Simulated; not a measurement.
TiPd3:

```xyz
4
Lattice="3.8200 0.0000 0.0000 0.0000 3.8200 0.0000 0.0000 0.0000 3.8200" Properties=species:S:1:pos:R:3 pbc="T T T"
Pd    1.9100    1.9100    0.0000
Pd    1.9100    0.0000    1.9100
Pd    0.0000    1.9100    1.9100
Ti    0.0000    0.0000    0.0000
```

Program: an electronic-structure code. Alike in all runs: task band structure; potentials or basis all-electron LAPW, scalar-relativistic; no spin polarisation; cell as given; k mesh 7 × 7 × 7; cutoff (eV) 258; smearing fermi-dirac 0.05 eV; basis error allowed 0.002 eV/atom.

**Question.** Order these runs on this cell by their pressure, lowest first.
A. level LDA
B. level r2SCAN
C. level PBEsol

**Answer.** A (2.4 GPa), C (8.4 GPa), B (13.0 GPa).

Not every run made on this cell is shown here.

Time and hardware: 3 timed runs behind this (inputs of 4 atoms) took 12 to 15 s of wall time each, on 2 threads of Intel Xeon 6975P-C (Granite Rapids). The hosts were shared with other jobs. The program was a development build.
